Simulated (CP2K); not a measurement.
# HgS (Fm-3m) in CP2K: a series of runs

Runs on HgS. Level: PBE. Tasks: atomic charges.

All numbers are computed with CP2K 2026.2; they aren't measurements. Logs are shortened: lines on timing, memory, paths and dates and some standing lists are left out, and cuts for length are marked.

**1. Starting point**

Symmetry: Fm-3m, No. 225, cubic system. Conventional cell: a = 5.582 Å, b = 5.582 Å, c = 5.582 Å, α = 90.00°, β = 90.00°, γ = 90.00°. Around Hg (site symmetry m-3m) lie 6 S at 2.79 Å. S (site symmetry m-3m) is surrounded by 6 Hg at 2.79 Å.

Measurements of this composition are mostly on another form, of space group No. 152.

**2. Atomic charges, PBE**

File hgs_charges.inp:

```
&GLOBAL
  PROJECT hgs_charges
  RUN_TYPE ENERGY_FORCE
  PRINT_LEVEL LOW
&END GLOBAL
&FORCE_EVAL
  METHOD QS
  STRESS_TENSOR ANALYTICAL
  &DFT
    BASIS_SET_FILE_NAME BASIS_MOLOPT
    POTENTIAL_FILE_NAME GTH_POTENTIALS
    &MGRID
      CUTOFF 450
      REL_CUTOFF 60
      NGRIDS 4
    &END MGRID
    &QS
      METHOD GPW
      EPS_DEFAULT 1.0E-9
    &END QS
    &KPOINTS
      SCHEME MONKHORST-PACK 8 8 8
      GAMMA_CENTERED T
      SYMMETRY T
      SYMMETRY_BACKEND SPGLIB
    &END KPOINTS
    &SCF
      SCF_GUESS ATOMIC
      EPS_SCF 1.0E-6
      MAX_SCF 100
      ADDED_MOS 10
      CHOLESKY OFF
      EPS_EIGVAL 1.0E-7
      &DIAGONALIZATION ON
        ALGORITHM STANDARD
      &END DIAGONALIZATION
      &MIXING ON
        METHOD BROYDEN_MIXING
        ALPHA 0.4
        BETA 1.5
        NBUFFER 8
      &END MIXING
      &SMEAR ON
        METHOD FERMI_DIRAC
        ELECTRONIC_TEMPERATURE 580.23
      &END SMEAR
    &END SCF
    &XC
      &XC_FUNCTIONAL
        &GGA_X_PBE
        &END GGA_X_PBE
        &GGA_C_PBE
        &END GGA_C_PBE
      &END XC_FUNCTIONAL
    &END XC
    &PRINT
      &KPOINTS ON
      &END KPOINTS
      &MULLIKEN ON
      &END MULLIKEN
      &MO ON
        ENERGIES T
        OCCUPATION_NUMBERS T
        &EACH
          QS_SCF 0
        &END EACH
        ADD_LAST NUMERIC
      &END MO
      &LOWDIN ON
      &END LOWDIN
      &HIRSHFELD ON
        SHAPE_FUNCTION GAUSSIAN
      &END HIRSHFELD
      &VORONOI ON
        VORONOI_RADII COVALENT
      &END VORONOI
    &END PRINT
  &END DFT
  &SUBSYS
    &CELL
      ABC 3.9467377124 3.9467377124 3.9467377124
      ALPHA_BETA_GAMMA 60.0000000005 60.0000000000 59.9999999999
      PERIODIC XYZ
    &END CELL
    &COORD
      Hg  0.0000000000 0.0000000000 0.0000000000
      S   3.9467377124 2.2786500806 1.6112489240
    &END COORD
    &KIND Hg
      BASIS_SET DZVP-MOLOPT-SR-GTH-q12
      POTENTIAL GTH-PBE-q12
    &END KIND
    &KIND S
      BASIS_SET DZVP-MOLOPT-SR-GTH-q6
      POTENTIAL GTH-BLYP-q6
    &END KIND
    &PRINT
      &ATOMIC_COORDINATES ON
      &END ATOMIC_COORDINATES
      &CELL ON
      &END CELL
    &END PRINT
  &END SUBSYS
  &PRINT
    &FORCES ON
    &END FORCES
    &STRESS_TENSOR ON
    &END STRESS_TENSOR
  &END PRINT
&END FORCE_EVAL
```

Potentials or basis: GTH_POTENTIALS Hg GTH-PBE-q12, S GTH-BLYP-q6; DZVP-MOLOPT-SR-GTH basis.

Run with:

```bash
$ OMP_NUM_THREADS=1 cp2k.psmp -i hgs_charges.inp -o hgs_charges.out
```

hgs_charges.out:

```text

 CP2K| version string:                                       CP2K version 2026.2
 CP2K| Input file name                                           hgs_charges.inp

 GLOBAL| Force Environment number                                              1
 GLOBAL| Basis set file name                                        BASIS_MOLOPT
 GLOBAL| Potential file name                                      GTH_POTENTIALS
 GLOBAL| MM Potential file name                                     MM_POTENTIAL
 GLOBAL| Coordinate file name                                      __STD_INPUT__
 GLOBAL| Method name                                                        CP2K
 GLOBAL| Project name                                                hgs_charges
 GLOBAL| Run type                                                   ENERGY_FORCE
 GLOBAL| FFT library                                                       FFTW3
 GLOBAL| Diagonalization library                                       ScaLAPACK
 GLOBAL| Cholesky decomposition library                                ScaLAPACK
 GLOBAL| DGEMM library                                                      BLAS
 GLOBAL| Direct generalized diagonalization requested                          F
 GLOBAL| Matrix multiplication library                                 ScaLAPACK
 GLOBAL| Global print level                                                  LOW
 GLOBAL| Total number of message passing processes                             1
 GLOBAL| Number of threads for this process                                    1
 GLOBAL| CPU model name                                                  UNKNOWN

 CELL| Volume [angstrom^3]:                                            43.471017
 CELL| Vector a [angstrom]:       3.947     0.000     0.000   |a| =     3.946738
 CELL| Vector b [angstrom]:       1.973     3.418     0.000   |b| =     3.946738
 CELL| Vector c [angstrom]:       1.973     1.139     3.222   |c| =     3.946738
 CELL| Angle (b,c), alpha [degree]:                                    60.000000
 CELL| Angle (a,c), beta  [degree]:                                    60.000000
 CELL| Angle (a,b), gamma [degree]:                                    60.000000
 CELL| Numerically orthorhombic:                                              NO
 CELL| Periodicity                                                           XYZ

 CELL_REF| Volume [angstrom^3]:                                        43.471017
 CELL_REF| Vector a [angstrom     3.947     0.000     0.000   |a| =     3.946738
 CELL_REF| Vector b [angstrom     1.973     3.418     0.000   |b| =     3.946738
 CELL_REF| Vector c [angstrom     1.973     1.139     3.222   |c| =     3.946738
 CELL_REF| Angle (b,c), alpha [degree]:                                60.000000
 CELL_REF| Angle (a,c), beta  [degree]:                                60.000000
 CELL_REF| Angle (a,b), gamma [degree]:                                60.000000
 CELL_REF| Numerically orthorhombic:                                          NO
 CELL_REF| Periodicity                                                       XYZ

[... 9 lines left out ...]

  Total number of            - Atomic kinds:                                   2
                             - Atoms:                                          2
                             - Shell sets:                                     2
                             - Shells:                                        12
                             - Primitive Cartesian functions:                 10
                             - Cartesian basis functions:                     44
                             - Spherical basis functions:                     38

  Maximum angular momentum of- Orbital basis functions:                        3
                             - Local part of the GTH pseudopotential:          0
                             - Non-local part of the GTH pseudopotential:      4

 MODULE QUICKSTEP: ATOMIC COORDINATES IN ANGSTROM

   Atom Kind Element         X             Y             Z       Z(eff)     Mass
      1    1 Hg   80      0.000000      0.000000      0.000000  12.0000 200.5900
      2    2 S    16      3.946738      2.278650      1.611249   6.0000  32.0650

 SCF PARAMETERS         Density guess:                                    ATOMIC
[... 9 lines left out ...]
                        --------------------------------------------------------
                        level_shift [a.u.]:                             0.000000
                        added MOs                                        10    0
                        --------------------------------------------------------
                        Mixing method:                            BROYDEN_MIXING
                                                charge density mixing in g-space
                        --------------------------------------------------------
                        Smear method:                                FERMI_DIRAC
                        Electronic temperature [K]:                        580.2
                        Electronic temperature [a.u.]:                  1.84E-03
                        Accuracy threshold:                             1.00E-10
                        --------------------------------------------------------
                        No outer SCF

[... 18 lines left out ...]
 BRILLOUIN|     6           0.02344       -0.37500       -0.37500        0.25000
[... 21 lines left out ...]
 BRILLOUIN|    28           0.00781        0.00000        0.00000        0.50000
 BRILLOUIN|    29           0.00586        0.00000        0.50000        0.50000
 *******************************************************************************

 Extrapolation method: initial_guess

 Number of electrons:                                                         18
 Number of occupied orbitals:                                                  9
 Number of molecular orbitals:                                                19

 Number of orbital functions:                                                 38
 Number of independent orbital functions:                                     38

 SCF WAVEFUNCTION OPTIMIZATION

  Step     Update method      Time    Convergence         Total energy    Change
  ------------------------------------------------------------------------------
     1 NoMix/Diag. 0.40E+00    1.3     1.17097127       -51.4335503902 -5.14E+01
     2 Broy./Diag. 0.40E+00    1.3     0.07697016       -51.4677375952 -3.42E-02
     3 Broy./Diag. 0.40E+00    1.3     0.08151095       -51.4153883149  5.23E-02
     4 Broy./Diag. 0.40E+00    1.3     0.01195090       -51.3562566083  5.91E-02
     5 Broy./Diag. 0.40E+00    1.3     0.00689155       -51.3418094231  1.44E-02
     6 Broy./Diag. 0.40E+00    1.3     0.00186542       -51.3326340723  9.18E-03
     7 Broy./Diag. 0.40E+00    1.3     0.00073792       -51.3268907429  5.74E-03
     8 Broy./Diag. 0.40E+00    1.3     0.00042975       -51.3256694935  1.22E-03
     9 Broy./Diag. 0.40E+00    1.3     0.00006245       -51.3257054803 -3.60E-05
    10 Broy./Diag. 0.40E+00    1.3     0.00004662       -51.3257715090 -6.60E-05
    11 Broy./Diag. 0.40E+00    1.3     0.00000229       -51.3256832243  8.83E-05
    12 Broy./Diag. 0.40E+00    1.3     0.00000115       -51.3256833622 -1.38E-07
    13 Broy./Diag. 0.40E+00    1.3     0.00000012       -51.3256847763 -1.41E-06

  *** SCF run converged in    13 steps ***

  Electronic density on regular grids:        -17.9999999944        0.0000000056
  Core density on regular grids:               17.9999999785       -0.0000000215
  Total charge density on r-space grids:       -0.0000000159
  Total charge density g-space grids:          -0.0000000159

  Overlap energy of the core charge distribution:               0.00000000000773
  Self energy of the core charge distribution:                -95.44560623928210
  Core Hamiltonian energy:                                     27.35584730200914
  Hartree energy:                                              24.95598345165369
  Exchange-correlation energy:                                 -8.19158398672160
  Electronic entropic energy:                                  -0.00032530397559
  Fermi energy:                                                 0.21233668135753

  Total energy:                                               -51.32568477631144
  Total energy (extrapolated to T->0):                        -51.32552212432365

 MO| EIGENVALUES AND OCCUPATION NUMBERS FOR K POINT 1
 MO|
 MO|  Index      Eigenvalue [a.u.]        Eigenvalue [eV]             Occupation
 MO|      1              -0.236438              -6.433798               2.000000
 MO|      2              -0.038881              -1.058017               2.000000
 MO|      3              -0.034122              -0.928513               2.000000
 MO|      4              -0.034122              -0.928512               2.000000
 MO|      5              -0.005752              -0.156526               2.000000
 MO|      6              -0.005752              -0.156522               2.000000
[... 340 lines left out ...]
 MO|     18               0.865441              23.549845               0.000000
 MO|     19               0.960317              26.131544               0.000000
 MO| Sum:                                                              17.999997
 MO| E(Fermi):            0.212337 a.u.          5.777975 eV

 [... the levels of further k-points ...]

 !-----------------------------------------------------------------------------!
                     Mulliken Population Analysis

 #  Atom  Element  Kind  Atomic population                           Net charge
       1     Hg       1         11.955541                              0.044459
       2     S        2          6.044459                             -0.044459
 # Total charge                             18.000000                 -0.000000

 !-----------------------------------------------------------------------------!

 !-----------------------------------------------------------------------------!
                           Hirshfeld Charges

  #Atom  Element  Kind  Ref Charge     Population                    Net charge
      1       Hg     1      12.000         13.092                        -1.092
      2       S      2       6.000          4.908                         1.092

  Total Charge                                                           -0.000
 !-----------------------------------------------------------------------------!

 VORONOI| Collecting electron density from MPI ranks and sending to library...
 VORONOI| Voronoi integration finished.

 LOWDIN POPULATION ANALYSIS

 #  Atom  Element  Kind  Atomic population                           Net charge
       1     Hg       1         12.829524                             -0.829524
       2     S        2          5.170476                              0.829524
 # Total charge                             18.000000                 -0.000000

 ENERGY| Total FORCE_EVAL ( QS ) energy [hartree]            -51.325683627659409

 FORCES| Atomic forces [hartree/bohr]
 FORCES|   Atom     x               y               z               |f|
 FORCES|      1  8.87228813E-14  9.20559420E-13 -6.59861466E-14   9.27176125E-13
 FORCES|      2 -6.61919292E-14 -9.25880029E-13  6.71446753E-14   9.30668366E-13
 FORCES| Sum     2.25309522E-14 -5.32060907E-15  1.15852870E-15
 FORCES| Total atomic force                                       2.31796220E-14

 STRESS| Analytical stress tensor [bar]
 STRESS|                        x                   y                   z
 STRESS|      x        3.91151800382E+03  -6.84189537926E-02  -3.83633812867E-02
 STRESS|      y       -6.84189537926E-02   3.91157067963E+03  -3.48963289461E-02
 STRESS|      z       -3.83633812867E-02  -3.48963289461E-02   3.91160530885E+03
 STRESS| 1/3 Trace                                             3.91156466410E+03
 STRESS| Determinant                                           5.98482619080E+10

 STRESS| Eigenvectors and eigenvalues of the analytical stress tensor [bar]
 STRESS|                        1                   2                   3
 STRESS| Eigenvalues   3.91145359418E+03   3.91161306156E+03   3.91162733655E+03
 STRESS|      x           0.772778765202     -0.624987255482      0.110471310929
 STRESS|      y           0.547336173046      0.568144232755     -0.614520336899
 STRESS|      z           0.321303740607      0.535353211696      0.781127931263
```

Wall time 21 s (1 thread of Arm Neoverse V1, shared host); peak memory 0.27 GiB.

Results:

```
Free energy            : -1396.6429 eV
Pressure               : 0.4 GPa
Band gap on the k mesh : none (metal or under the smearing width)
Mulliken charges       : Hg +0.04; S -0.04 e
Hirshfeld charges      : Hg -1.09; S +1.09 e
Voronoi charges        : Hg -0.30; S +0.30 e
```

Levels at points of the mesh, in eV from the Fermi level:
| k point | band 6 | band 7 | band 8 | band 9 | band 10 | band 11 | band 12 | band 13 |
| --- | --- | --- | --- | --- | --- | --- | --- | --- |
| (0.00, 0.00, 0.00) | -6.21 | -1.25 | -1.25 | -1.25 | -0.93 | 9.71 | 9.71 | 9.71 |
| (0.00, 0.00, 0.50) | -5.88 | -4.86 | 0.11 | 0.11 | 3.18 | 5.29 | 5.71 | 5.71 |
| (0.00, 0.50, 0.50) | -5.21 | -4.37 | -2.48 | -2.48 | -1.66 | 6.74 | 9.00 | 10.85 |

Caveat: Hirshfeld charges from Gaussian shapes aren't those from atomic densities; Mulliken charges move with the basis; the potentials were made for another functional, which shifts forces and pressure; the basis of atomic orbitals isn't converged, which shifts pressures, moduli and gaps. Spin-orbit coupling is left out, which matters for the levels of Hg.

**3. Atomic charges, PBE**

hgs_charges.inp: that of step 2 with these lines changed.

```diff
@@ -10,3 +10,3 @@
     BASIS_SET_FILE_NAME BASIS_MOLOPT
-    POTENTIAL_FILE_NAME GTH_POTENTIALS
+    POTENTIAL_FILE_NAME POTENTIAL_UZH
     &MGRID
@@ -90,3 +90,3 @@
       BASIS_SET DZVP-MOLOPT-SR-GTH-q12
-      POTENTIAL GTH-PBE-q12
+      POTENTIAL GTH-SCAN-q12
     &END KIND
@@ -94,3 +94,3 @@
       BASIS_SET DZVP-MOLOPT-SR-GTH-q6
-      POTENTIAL GTH-BLYP-q6
+      POTENTIAL GTH-SCAN-q6
     &END KIND
```

Potentials or basis: POTENTIAL_UZH Hg GTH-SCAN-q12, S GTH-SCAN-q6; DZVP-MOLOPT-SR-GTH basis.

Run with:

```bash
$ OMP_NUM_THREADS=1 cp2k.psmp -i hgs_charges.inp -o hgs_charges.out
```

Run time: 21 s. Hardware: 1 thread of Arm Neoverse V1, shared host; peak memory 0.27 GiB.

The run converged. Its results:

```yaml
Free_energy: -1401.4337 eV
Pressure: 0.8 GPa
Band_gap_on_the_k_mesh: none (metal or under the smearing width)
Mulliken_charges: Hg +0.04; S -0.04 e
Hirshfeld_charges: Hg -1.07; S +1.07 e
Voronoi_charges: Hg -0.28; S +0.28 e
```

Levels at points of the mesh, in eV from the Fermi level:
```tsv
k point	band 7	band 8	band 9	band 10	band 11	band 12
(0.00, 0.00, 0.00)	-1.18	-1.18	-1.18	-0.65	9.78	9.78
(0.00, 0.00, 0.50)	-4.86	0.10	0.10	3.32	5.45	5.87
(0.00, 0.50, 0.50)	-4.29	-2.41	-2.41	-1.37	6.76	9.07
```

Caveat: Hirshfeld charges from Gaussian shapes aren't those from atomic densities; Mulliken charges move with the basis; the potentials were made for another functional, which shifts forces and pressure; the basis of atomic orbitals isn't converged, which shifts pressures, moduli and gaps. The run has no spin-orbit coupling, so splittings on Hg are missing.

[end of part 1 of 2]
